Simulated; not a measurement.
# GaN (F-43m): notebook

One crystal, GaN, is run at these levels: LDA, PBEsol; tasks: elastic constants, band structure.

All numbers are computed with an electronic-structure code; they aren't measurements. Logs are shortened: lines on timing, memory, paths and dates and some standing lists are left out, and cuts for length are marked.

**What was measured.**

From a printed reference work, textbook, for a bulk crystal of GaN at 0 K: band gap 3.299 eV (direct).

The results are compared with them further down.

## 1. Starting point

The structure is cubic, space group F-43m (No. 216). The conventional cell has a = 4.507 Å, b = 4.507 Å, c = 4.507 Å, α = 90.00°, β = 90.00°, γ = 90.00°. Ga (site symmetry -43m) has 4 N at 1.95 Å as nearest neighbours. N (site symmetry -43m) has 4 Ga at 1.95 Å as nearest neighbours.

The cell is a database's computed one.

## 2. Elastic constants, LDA

The input, input.yaml:

```yaml
crystal:
  lattice:
    - [0.0, 2.2535006075, 2.2535006075]
    - [2.2535006075, 0.0, 2.2535006075]
    - [2.2535006075, 2.2535006075, 0.0]
  atoms:
    - { symbol: Ga, position: [0.0, 0.0, 0.0] }
    - { symbol: "N", position: [0.25, 0.25, 0.25] }
hamiltonian:
  xc: lda
  pseudopotentials: { kind: paw }
kpoints:
  mp_grid: { grid: [7, 7, 7] }
scf:
  occupations: { method: fixed }
output:
  forces: true
  stress: true
elastic:
  mode: relaxed_ion
  stencil: two_point
```

Potentials or basis: built-in PAW.

Run with:

```console
$ dft run input.yaml --threads 2 --pin off --max-ram 5632MiB --backend cpu --events-out ev --progress --plain --runs-dir out
```

What it wrote:

```text
Warning: RAYON_NUM_THREADS=2 ignored (pool sized by the plan → 2); use --threads N
Engine: dft, x86_64-unknown-linux-gnu
Pseudopotentials: kind: paw
Pseudopotential: Ga, paw, valence charge 13, recommended cutoff 420 eV (normal), Ga.paw
Pseudopotential: N, paw, valence charge 5, recommended cutoff 420 eV (normal), N.paw
Functional definition: SPW92
  exchange = slater_x
  correlation = pw_c
Crystal: 2 atoms, lattice volume = 22.888 Å³
Basis set: ecut = 420 eV, 459 PW (Γ)
Bands: 13, of which v1, the nominal top of the filled ones, is band 9 counted from 1 (8 counted from 0)
Symmetry: 24 space group operations
Space group: F-43m (ITA 216), of the structure as read, at distance tolerance 2.8e-5 Å
k-points: 20 of 343 (time reversal used)
Non-local potential: Ga, projectors of the file, l = 0: 2, l = 1: 2, l = 2: 3, l = 3: 1
Non-local potential: N, projectors of the file, l = 0: 2, l = 1: 2, l = 2: 1
PAW form: soft (Blöchl's): semilocal exchange-correlation on the pseudo side does not see the compensation charge
PAW frozen core: Ga, regenerated for the run's functional, and the local potential with it (the file was generated under x = pbe(κ = 0.804, μ = 0.2195149727645171), c = pbe(β = 0.06672455060314922))
PAW frozen core: N, regenerated for the run's functional, and the local potential with it (the file was generated under x = pbe(κ = 0.804, μ = 0.2195149727645171), c = pbe(β = 0.06672455060314922))
PAW one-centre angular grid: Ga, 590 points (default); XC on 64 Gauss nodes
PAW one-centre angular grid: N, 110 points (default); XC on 64 Gauss nodes
Initial density: superposition of atomic densities (neutral atoms: chi_scale 0, normalization atom), corrected by the library's trained network
Initial wavefunctions: pseudopotential atomic-orbital guess
Functional: x = slater, c = lda
SCF iter   1: F=—  HF=-4082.077197 eV  |F-HF|=—  |Δ(HF+E_count)|=         —  Δρ=1.31e-2  dr2=3.80e-2  ethr=1.77e-3  ⟨swp⟩=4.2  Hψ=1176  notcnv=0  defer=28
preconditioner: auto → none  [insulator: Δε(μ)=1.625 eV  Ē_g=18.627 eV  n_scr=8 (ndim 8)  ℏωp=32.9 eV  f_vac=0.001  ε∞_Penn≈4.1]
SCF iter   2: F=—  HF=-4082.068286 eV  |F-HF|=—  |Δ(HF+E_count)|=   8.91e-3  Δρ=6.67e-3  dr2=7.25e-3  ethr=2.11e-4  ⟨swp⟩=2.3  Hψ=536  notcnv=0  defer=37
SCF iter   3: F=—  HF=-4082.066100 eV  |F-HF|=—  |Δ(HF+E_count)|=   2.19e-3  Δρ=1.70e-3  dr2=2.68e-4  ethr=4.03e-5  ⟨swp⟩=2.1  Hψ=366  notcnv=0  defer=38
SCF iter   4: F=—  HF=-4082.065995 eV  |F-HF|=—  |Δ(HF+E_count)|=   1.05e-4  Δρ=5.90e-4  dr2=2.53e-5  ethr=1.49e-6  ⟨swp⟩=2.9  Hψ=464  notcnv=0  defer=38
SCF iter   5: F=—  HF=-4082.065979 eV  |F-HF|=—  |Δ(HF+E_count)|=   1.55e-5  Δρ=3.51e-5  dr2=1.45e-7  ethr=1.40e-7  ⟨swp⟩=2.0  Hψ=420  notcnv=0
SCF iter   6: F=—  HF=-4082.065977 eV  |F-HF|=—  |Δ(HF+E_count)|=   1.87e-6  Δρ=8.17e-6  dr2=7.81e-9  ethr=8.05e-10  ⟨swp⟩=2.5  Hψ=425  notcnv=0
SCF iter   7: F=—  HF=-4082.065977 eV  |F-HF|=—  |Δ(HF+E_count)|=   1.40e-9  Δρ=1.60e-6  dr2=2.77e-10  ethr=4.34e-11  ⟨swp⟩=2.4  Hψ=359  notcnv=0
SCF iter   8: F=—  HF=-4082.065977 eV  |F-HF|=—  |Δ(HF+E_count)|=  4.32e-11  Δρ=3.77e-8  dr2=1.07e-13  ethr=1.54e-12  ⟨swp⟩=2.0  Hψ=432  notcnv=0
SCF iter   9: F=-4082.065977 eV  HF=-4082.065977 eV  |F-HF|=9.09e-13  |Δ(HF+E_count)|=  1.36e-12  Δρ=3.65e-9  dr2=1.44e-15  ethr=1.00e-12  ⟨swp⟩=4.4  Hψ=1011  notcnv=0
SCF 1 converged in 9 iterations: F = -4082.065977 eV  dr2 = 1.44e-15
Crystal: 2 atoms, lattice volume = 22.842 Å³
Symmetry: 8 space group operations
k-points: 40 of 343 (time reversal used)
Initial density: handed on by an earlier stage of this run
Initial wavefunctions: those handed on with the density
iter 1 solved again at ethr=2.30e-7 eV; its pass at ethr=3.10e-3 eV (dr2=4.13e-5 eV) is discarded
SCF iter   1: F=—  HF=-4082.067686 eV  |F-HF|=—  |Δ(HF+E_count)|=         —  Δρ=4.15e-4  dr2=4.22e-5  ethr=2.30e-7  ⟨swp⟩=2.1  Hψ=2991  notcnv=0  defer=67
preconditioner: auto → none  [insulator: Δε(μ)=1.742 eV  Ē_g=18.671 eV  n_scr=8 (ndim 8)  ℏωp=33.0 eV  f_vac=0.000  ε∞_Penn≈4.1]
SCF iter   2: F=—  HF=-4082.067675 eV  |F-HF|=—  |Δ(HF+E_count)|=   1.08e-5  Δρ=2.30e-4  dr2=9.63e-6  ethr=2.30e-7  ⟨swp⟩=2.0  Hψ=810  notcnv=0  defer=17
SCF iter   3: F=—  HF=-4082.067672 eV  |F-HF|=—  |Δ(HF+E_count)|=   2.70e-6  Δρ=6.13e-5  dr2=5.25e-7  ethr=5.35e-8  ⟨swp⟩=2.0  Hψ=625  notcnv=0  defer=2
SCF iter   4: F=—  HF=-4082.067676 eV  |F-HF|=—  |Δ(HF+E_count)|=   4.36e-6  Δρ=1.60e-5  dr2=3.40e-8  ethr=2.92e-9  ⟨swp⟩=2.6  Hψ=906  notcnv=0  defer=2
SCF iter   5: F=—  HF=-4082.067676 eV  |F-HF|=—  |Δ(HF+E_count)|=   2.32e-8  Δρ=3.42e-6  dr2=8.83e-10  ethr=1.89e-10  ⟨swp⟩=2.0  Hψ=875  notcnv=0  defer=2
SCF iter   6: F=—  HF=-4082.067676 eV  |F-HF|=—  |Δ(HF+E_count)|=  1.73e-10  Δρ=2.30e-7  dr2=4.76e-12  ethr=4.91e-12  ⟨swp⟩=2.7  Hψ=871  notcnv=0  defer=2
SCF iter   7: F=—  HF=-4082.067676 eV  |F-HF|=—  |Δ(HF+E_count)|=  4.55e-13  Δρ=4.52e-8  dr2=1.33e-13  ethr=2.65e-14 (applied; sched 1.00e-12)  ⟨swp⟩=2.0  Hψ=643  notcnv=0  defer=2
SCF iter   8: F=-4082.067676 eV  HF=-4082.067676 eV  |F-HF|=9.09e-13  |Δ(HF+E_count)|=  4.55e-13  Δρ=1.81e-9  dr2=2.47e-16  ethr=1.00e-12  ⟨swp⟩=3.9  Hψ=1473  notcnv=0
[... 31 lines left out ...]
SCF iter   2: F=—  HF=-4082.065841 eV  |F-HF|=—  |Δ(HF+E_count)|=   5.28e-8  Δρ=1.38e-5  dr2=1.48e-8  ethr=7.24e-10  ⟨swp⟩=2.2  Hψ=1393  notcnv=0  defer=2
[... 35 lines left out ...]
iter 1 solved again at ethr=8.22e-9 eV; its pass at ethr=3.10e-3 eV (dr2=1.48e-6 eV) is discarded
SCF iter   1: F=—  HF=-4082.065846 eV  |F-HF|=—  |Δ(HF+E_count)|=         —  Δρ=1.19e-4  dr2=1.50e-6  ethr=8.22e-9  ⟨swp⟩=1.2  Hψ=4202  notcnv=0  defer=3
SCF iter   2: F=—  HF=-4082.065845 eV  |F-HF|=—  |Δ(HF+E_count)|=   6.00e-7  Δρ=4.66e-5  dr2=1.68e-7  ethr=8.22e-9  ⟨swp⟩=2.1  Hψ=1393  notcnv=0  defer=3
SCF iter   3: F=—  HF=-4082.065845 eV  |F-HF|=—  |Δ(HF+E_count)|=   3.77e-8  Δρ=6.79e-6  dr2=3.46e-9  ethr=9.32e-10  ⟨swp⟩=2.8  Hψ=1553  notcnv=0  defer=3
SCF iter   4: F=—  HF=-4082.065845 eV  |F-HF|=—  |Δ(HF+E_count)|=   2.93e-9  Δρ=1.26e-6  dr2=2.94e-10  ethr=1.92e-11  ⟨swp⟩=2.8  Hψ=1424  notcnv=0  defer=3
SCF iter   5: F=—  HF=-4082.065845 eV  |F-HF|=—  |Δ(HF+E_count)|=  5.55e-11  Δρ=1.11e-6  dr2=2.75e-10  ethr=1.63e-12  ⟨swp⟩=2.0  Hψ=1408  notcnv=0  defer=3
SCF iter   6: F=—  HF=-4082.065845 eV  |F-HF|=—  |Δ(HF+E_count)|=  7.41e-11  Δρ=2.98e-7  dr2=1.80e-11  ethr=1.53e-12  ⟨swp⟩=2.0  Hψ=967  notcnv=0  defer=3
SCF iter   7: F=—  HF=-4082.065845 eV  |F-HF|=—  |Δ(HF+E_count)|=  3.64e-12  Δρ=5.08e-8  dr2=4.67e-13  ethr=9.99e-14 (applied; sched 1.00e-12)  ⟨swp⟩=2.0  Hψ=973  notcnv=0  defer=3
SCF iter   8: F=-4082.065845 eV  HF=-4082.065845 eV  |F-HF|=4.55e-13  |Δ(HF+E_count)|=  9.09e-13  Δρ=7.80e-9  dr2=5.39e-15  ethr=1.00e-12  ⟨swp⟩=4.0  Hψ=2808  notcnv=0
SCF 9 converged in 8 iterations: F = -4082.065845 eV  dr2 = 5.39e-15
relax step   2: F+E_penalty+E_count = -4082.06584499 eV  Δ(F+E_penalty+E_count) = -8.570e-6 eV  max|allowed force component| = 1.060e-7 eV/Å  Δτ_max = 0.0006 Å  (8 SCF iters, accepted)
iter 1 solved again at ethr=1.00e-12 eV; its pass at ethr=3.10e-3 eV (dr2=1.42e-13 eV) is discarded
SCF iter   1: F=—  HF=-4082.065845 eV  |F-HF|=—  |Δ(HF+E_count)|=         —  Δρ=7.78e-9  dr2=5.30e-15  ethr=1.00e-12  ⟨swp⟩=2.3  Hψ=4712  notcnv=0  defer=2
SCF iter   2: F=-4082.065845 eV  HF=-4082.065845 eV  |F-HF|=9.09e-13  |Δ(HF+E_count)|=  4.09e-12  Δρ=3.57e-9  dr2=1.12e-15  ethr=1.00e-12  ⟨swp⟩=3.8  Hψ=2419  notcnv=0
SCF 10 converged in 2 iterations: F = -4082.065845 eV  dr2 = 1.12e-15
SCF converged after 9 iterations
Free energy (F): -4082.065977 eV
Harris-Foulkes:  -4082.065977 eV  (|F-HF|=9.09e-13)
Internal energy: -4082.065977 eV  (E = F + TS)
E sigma→0 (E₀):  -4082.065977 eV
Fermi energy:    9.281591 eV
--- Per-component energies (eV) ---
  E_band       = -13.114455
  E_kinetic    = 246.496432
  E_local      = -1953.294460  (includes V_loc(G=0)·N_el)
  E_nonlocal   = 477.489471
  E_hartree    = 895.561685
  E_xc         = -127.668894
  E_vxc        = -133.987496  (∫ρ·V_xc dr)
  E_paw        = -2035.023900  (= ΣΔE_a)
  E_vpaw       = -440.941891  (= ΣTr[D̂ρ^β])
  E_aug_tail   = 0.000119  (compensation charges beyond the density's cutoff)
  E_ewald      = -1587.434954
  E_core_change = 1.808524  (= ΣΔE_core)
  E_smearing   = -0.000000  (= −TS)
  E_closure    = -0.000000  (closes the sum)
  Σ components = -4082.065977   (vs F -4082.065977, Δ=0.00e0)
--- Forces (eV/Å), atoms counted from 1 ---
  atom   1  Ga     0.00000000    -0.00000000    -0.00000000
  atom   2  N     -0.00000000     0.00000000     0.00000000
  max |Σ_I F_I| component: 7.40e-17 eV/Å
--- Stress (GPa, compression-positive) ---
       -6.511893      -0.000000      -0.000000
       -0.000000      -6.511893       0.000000
        0.000000       0.000000      -6.511893
  P = ⅓ Tr σ = -6.5119 GPa (-65.119 kbar)
--- Band table (eV; the first three rows and the last of 20) ---
  k-point 0: bands = ["-6.5249", "-4.3061", "-4.3061", "-4.3061", "-3.9909", "-3.9909", "9.2816", "9.2816", "9.2816", "11.0130", "19.3982", "19.3982", "19.3982"]
  k-point 1: bands = ["-6.3107", "-4.2802", "-4.2802", "-4.2115", "-3.9926", "-3.9926", "7.4382", "9.0725", "9.0725", "12.3367", "18.5423", "19.6897", "19.6897"]
  k-point 2: bands = ["-5.9064", "-4.2367", "-4.2367", "-3.9803", "-3.9803", "-3.7300", "4.7392", "8.6481", "8.6481", "13.4884", "17.8031", "19.8348", "19.8348"]
  k-point 19: bands = ["-5.5493", "-4.1780", "-4.1150", "-4.0014", "-3.9722", "-1.9014", "3.4328", "5.0762", "6.4835", "15.2049", "17.2061", "19.4282", "20.8287"]
--- Elastic constants: 2 strain directions × 2 members + reference (group order 24) ---
  dense FFT box of the reference and of every strained cell: 24×24×24
  strains applied: 11, 23; error gains: componentwise 1.00 (the most a stress slope's error grows in a printed constant), spectral 1.73 (1 for all six strains in a standard setting)
  C = ∂σ_k/∂η_j (tension-positive GPa; Voigt order 11 22 33 23 13 12):
       262.877    128.939    128.939     -0.000     -0.000     -0.000
       128.939    262.877    128.939     -0.000      0.000      0.000
       128.939    128.939    262.877     -0.000      0.000      0.000
        -0.000      0.000      0.000    155.178     -0.000     -0.000
        -0.000     -0.000      0.000      0.000    155.178     -0.000
        -0.000      0.000     -0.000      0.000     -0.000    155.178
  reference stress σ⁰ (GPa):      6.512      6.512      6.512     -0.000      0.000      0.000
  C* (energy form; C + prestress term) asymmetry max|C*_kj − C*_jk| = 5.684e-14 GPa — a small one proves nothing (zero by symmetry where the batch's group is 432, −43m or m−3m); a large one is finite-difference/SCF noise where every solve meets its electron count
  moduli (Voigt/Reuss/Hill, GPa): K = 173.58/173.58/173.58   G = 119.89/101.63/110.76   E = 274.01   ν = 0.237
  mechanically stable: yes (min eigenvalue of sym C = 133.94 GPa)
  strain η (Voigt 11):  stress-route row diagonal C_11 = 262.88 GPa, energy-path curvature d²(F+E_count+ΔE)/dδ²/Ω₀ = 264.06 GPa
         δ    σ_11 (GPa)             F (eV)   n_scf  n_hpsi   n_pw
    -2.000e-3       5.9836       -4082.0676764       8    9557    459   relax 0 steps, max|allowed force component| 1.67e-16 eV/Å
     2.000e-3       7.0351       -4082.0639211       7    9507    459   relax 0 steps, max|allowed force component| 8.33e-17 eV/Å
  strain η (Voigt 23):  stress-route row diagonal C_44 = 155.18 GPa, energy-path curvature d²(F+E_count+ΔE)/dδ²/Ω₀ = 154.15 GPa
         δ    σ_23 (GPa)             F (eV)   n_scf  n_hpsi   n_pw
    -2.000e-3      -0.3104       -4082.0658450       2    8071    459   relax 3 steps, max|allowed force component| 1.39e-8 eV/Å
     2.000e-3       0.3104       -4082.0658450       2    7708    459   relax 2 steps, max|allowed force component| 1.06e-7 eV/Å
```

It took 15 s on 2 threads of Intel Xeon at 2.50GHz (Skylake/Cascade Lake), shared host; peak memory 0.35 GiB.

What came out:

| Property | Result |
| --- | --- |
| Free energy | -4082.0660 eV |
| Pressure | -6.5 GPa |
| Band gap on the k mesh | 1.73 eV, direct |
| Elastic constants C11, C12, C44 | 263, 129, 155 GPa |
| Voigt bulk modulus | 174 GPa |

Levels at points of the mesh, in eV from the valence-band top:
```
           k point  band 7  band 8  band 9  band 10  band 11  band 12
(0.00, 0.00, 0.00)    0.00    0.00    0.00     1.73    10.12    10.12
```

Elastic tensor in Voigt notation (GPa, in the Cartesian axes of the cell as first typed):
```
263 129 129   0   0   0
129 263 129   0   0   0
129 129 263   0   0   0
  0   0   0 155   0   0
  0   0   0   0 155   0
  0   0   0   0   0 155
```

Caveat: the cell is more than 3 GPa from zero pressure, which shifts response properties; odd divisions of the mesh miss points on the zone boundary, where band edges often lie, so the gap on the mesh can be too wide; the pressure holds a Pulay correction of +0.6 GPa for the finite cutoff; the PAW data sets come from PBE, with cores solved anew for the run's functional, which leaves a small shift of forces and pressure.

## 3. Band structure, LDA, spin-orbit coupling, no magnetisation

The input, input.yaml:

```yaml
crystal:
  lattice:
    - [0.0, 2.2535006075, 2.2535006075]
    - [2.2535006075, 0.0, 2.2535006075]
    - [2.2535006075, 2.2535006075, 0.0]
  atoms:
    - { symbol: Ga, position: [0.0, 0.0, 0.0] }
    - { symbol: "N", position: [0.25, 0.25, 0.25] }
hamiltonian:
  xc: lda
  pseudopotentials: { kind: paw_fr }
magnetization:
  noncollinear: true
  spin_orbit: true
kpoints:
  mp_grid: { grid: [7, 7, 7] }
  band_path:
    path:
      - [[0.0, 0.0, 0.0], [0.5, 0.0, 0.5], [0.5, 0.25, 0.75], [0.375, 0.375, 0.75], [0.0, 0.0, 0.0], [0.5, 0.5, 0.5], [0.625, 0.25, 0.625], [0.5, 0.25, 0.75], [0.5, 0.5, 0.5], [0.375, 0.375, 0.75]]
      - [[0.625, 0.25, 0.625], [0.5, 0.0, 0.5]]
    npoints: 14
scf:
  occupations: { method: fermi_dirac, width: 0.05 }
  n_extra_bands: 6
output:
  forces: true
  stress: true
  eigenvalues: true
  fatbands: false
  write_density: true
  write_potential: true
  elf: true
  volumetric_format: npy
```

Potentials or basis: built-in PAW.

Run with:

```console
$ dft run input.yaml --threads 2 --pin off --max-ram 5632MiB --backend cpu --events-out ev --progress --plain --runs-dir out
```

It took 8.4 s on 2 threads of Intel Xeon at 2.50GHz (Skylake/Cascade Lake), shared host; peak memory 0.39 GiB.

Results (log left out):

| Item | Value |
| --- | --- |
| Free energy | -4082.1397 eV |
| Pressure | -6.5 GPa |
| Band gap on the k mesh | 1.73 eV, direct |
| Band gap along the path | 1.73 eV, direct |

Levels at the corners of the path, in eV from the valence-band top:
```tsv
point	band 14	band 15	band 16	band 17	band 18	band 19	band 20	band 21	band 22	band 23
Γ	-0.01	0.00	0.00	0.00	0.00	1.73	1.73	9.89	9.89	10.22
X	-6.21	-2.76	-2.76	-2.71	-2.71	3.25	3.25	6.47	6.47	11.49
W	-5.78	-3.77	-3.75	-3.70	-3.66	6.11	6.12	8.21	8.22	10.07
K	-5.95	-4.34	-4.29	-2.20	-2.20	4.88	4.88	7.70	7.71	10.86
Γ	-0.01	0.00	0.00	0.00	0.00	1.73	1.73	9.89	9.89	10.22
L	-7.12	-1.00	-1.00	-0.97	-0.97	4.53	4.53	8.59	8.59	10.13
U	-5.95	-4.34	-4.29	-2.20	-2.20	4.88	4.88	7.70	7.71	10.86
W	-5.78	-3.77	-3.75	-3.70	-3.66	6.11	6.12	8.21	8.22	10.07
L	-7.12	-1.00	-1.00	-0.97	-0.97	4.53	4.53	8.59	8.59	10.13
K	-5.95	-4.34	-4.29	-2.20	-2.20	4.88	4.88	7.70	7.71	10.86
U	-5.95	-4.34	-4.29	-2.20	-2.20	4.88	4.88	7.70	7.71	10.86
X	-6.21	-2.76	-2.76	-2.71	-2.71	3.25	3.25	6.47	6.47	11.49
```

Caveat: the pressure holds a Pulay correction of +0.6 GPa for the finite cutoff; the PAW data sets come from PBE, with cores solved anew for the run's functional, which leaves a small shift of forces and pressure.

## 4. Band structure, PBEsol

input.yaml, as its differences from that of step 3:

```diff
@@ -9,9 +9,6 @@
 hamiltonian:
-  xc: lda
-  pseudopotentials: { kind: paw_fr }
-magnetization:
-  noncollinear: true
-  spin_orbit: true
+  xc: pbesol
+  pseudopotentials: { kind: paw }
 kpoints:
-  mp_grid: { grid: [7, 7, 7] }
+  mp_grid: { grid: [10, 10, 10] }
   band_path:
@@ -29,5 +26 @@
   fatbands: false
-  write_density: true
-  write_potential: true
-  elf: true
-  volumetric_format: npy
```

Run with:

```console
$ dft run input.yaml --threads 2 --pin off --max-ram 5632MiB --backend cpu --events-out ev --progress --plain --runs-dir out
```

Wall time 3.4 s (2 threads of Intel Xeon at 2.50GHz (Skylake/Cascade Lake), shared host); peak memory 0.32 GiB.

Results (log left out):

```
Free energy             : -4122.8346 eV
Pressure                : -1.1 GPa
Band gap on the k mesh  : 1.66 eV, direct
Band gap along the path : 1.66 eV, direct
```

Levels at the corners of the path, in eV from the valence-band top:
```csv
point,band 5,band 6,band 7,band 8,band 9,band 10,band 11,band 12,band 13,band 14
Γ,-13.16,-13.16,0.00,0.00,0.00,1.66,10.20,10.20,10.20,17.38
X,-13.08,-11.44,-6.18,-2.73,-2.73,3.22,6.56,11.56,13.85,13.85
W,-13.15,-11.15,-5.74,-3.74,-3.69,6.11,8.35,10.17,10.93,15.15
K,-13.12,-11.27,-5.92,-4.31,-2.20,4.87,7.80,10.93,12.73,13.46
Γ,-13.16,-13.16,0.00,0.00,0.00,1.66,10.20,10.20,10.20,17.38
L,-13.11,-11.88,-7.11,-0.98,-0.98,4.55,8.62,10.25,10.25,15.42
U,-13.12,-11.27,-5.92,-4.31,-2.20,4.87,7.80,10.93,12.73,13.46
W,-13.15,-11.15,-5.74,-3.74,-3.69,6.11,8.35,10.17,10.93,15.15
L,-13.11,-11.88,-7.11,-0.98,-0.98,4.55,8.62,10.25,10.25,15.42
K,-13.12,-11.27,-5.92,-4.31,-2.20,4.87,7.80,10.93,12.73,13.46
U,-13.12,-11.27,-5.92,-4.31,-2.20,4.87,7.80,10.93,12.73,13.46
X,-13.08,-11.44,-6.18,-2.73,-2.73,3.22,6.56,11.56,13.85,13.85
```

Caveat: the pressure holds a Pulay correction of +0.5 GPa for the finite cutoff; the PAW data sets come from PBE, with cores solved anew for the run's functional, which leaves a small shift of forces and pressure.

## 5. Overview

```tsv
task	level	spin	k mesh	smearing	atoms under strain	points for each segment of the path	gap on the mesh (eV)	pressure (GPa)
elastic constants	LDA	off	7 × 7 × 7	fixed	relaxed	-	1.73	-6.5
band structure	LDA	SOC, no magnetisation	7 × 7 × 7	fermi-dirac 0.05 eV	-	14	1.73	-6.5
band structure	PBEsol	off	10 × 10 × 10	fermi-dirac 0.05 eV	-	14	1.66	-1.1
```

Alike in all rows: potentials or basis built-in PAW; cell as given; cutoff (eV) 420.

The pressure there spans -6.5 GPa (LDA) to -1.1 GPa (PBEsol); a positive pressure means that this level wants a larger cell, a negative one a smaller.

Caveats: the PAW data sets come from PBE, with cores solved anew for the run's functional, which leaves a small shift of forces and pressure; the cell is more than 3 GPa from zero pressure, which shifts response properties (some runs); odd divisions of the mesh miss points on the zone boundary, where band edges often lie, so the gap on the mesh can be too wide (some runs).

Absolute energies hang on the potentials; compare differences alone.

## 6. Comparison with measurements

Step 2. A measured gap of GaN is 3.299 eV (direct; 0 K; a printed reference work, textbook); the calculated 1.73 eV misses it by -1.57 eV. Spin-orbit coupling on Ga is left out. The value is that of LDA, without temperature or zero-point motion. Semilocal functionals fall short of measured gaps as a rule. The cell is a database's relaxed one, not the measured one, which moves gaps too.

Step 3. Measured gap of GaN: 3.299 eV (direct; 0 K; a printed reference work, textbook). This calculation gives 1.73 eV (-1.57 eV). The value is that of LDA, without temperature or zero-point motion. Semilocal functionals fall short of measured gaps as a rule. The cell is a database's relaxed one, not the measured one, which moves gaps too.

Step 4. Against the measured gap of GaN, 3.299 eV (direct; 0 K; a printed reference work, textbook), the calculated 1.66 eV is off by -1.63 eV. Spin-orbit coupling on Ga is left out. The value is that of PBEsol, without temperature or zero-point motion. Semilocal functionals fall short of measured gaps as a rule. The cell is a database's relaxed one, not the measured one, which moves gaps too.
